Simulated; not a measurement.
One structure, 4 elements: BAs, AlAs, GaAs, InAs

Plane-wave DFT with scalar-relativistic PAW potentials, cutoff 420 eV, Γ-centred meshes chosen by cell and gap, Gaussian smearing with energies taken to zero width. Every cell was relaxed (cell and atoms) in a run of its own, within the symmetry of its start. Functional: LDA.

All members share space group F-43m and the same sites; only the element on one set of sites changes (B, Al, Ga, In). Members needn't be the stable form of their composition. Energies over the elements, where given, are against the elements' standard states in the same functional (H₂, N₂, O₂ and halogens uncorrected, Hg as a solid). The first member:

Space group F-43m (No. 216). a = 4.732 Å, b = 4.732 Å, c = 4.732 Å, α = 90.00°, β = 90.00°, γ = 90.00°
```csv
atom,site,symmetry,x,y,z
B,4a,-43m,0.0000,0.0000,0.0000
As,4c,-43m,0.2500,0.2500,0.2500
```

Question: How do size, gap and binding change down the group?

Answer:
| compound | V (Å³/atom) | a (Å) | gap on mesh (eV) | energy over elements (eV/atom) |
| --- | --- | --- | --- | --- |
| BAs | 13.24 | 4.732 | 1.10 | -0.042 |
| AlAs | 22.30 | 5.629 | 1.32 | -0.470 |
| GaAs | 21.99 | 5.603 | 0.49 | -0.323 |
| InAs | 27.36 | 6.026 | 0.00 | -0.207 |

Over the series the volume has no steady trend down the group (least for B); a gap opens only for B, Al, Ga (gaps under about 0.1 eV aren't resolved; a zero can be real, or an error of the semilocal functional, which closes small gaps); binding against the elements is strongest for Al. Ga is no larger than Al here (21.99 against 22.30 Å³/atom), as one expects from the filled 3d shell's poor screening.

Run times: 9 timed runs behind this took 0.89 to 48 s of wall time each (median 3.8 s), on 1 to 8 threads of various Arm Neoverse and Intel Xeon processors (where recorded). Launch command of the longest: `dft run input.yaml --threads 1 --pin off --max-ram 2560MiB --backend cpu --events-out ev --progress --plain --runs-dir out`. Some hosts were shared, and the program was a development build.
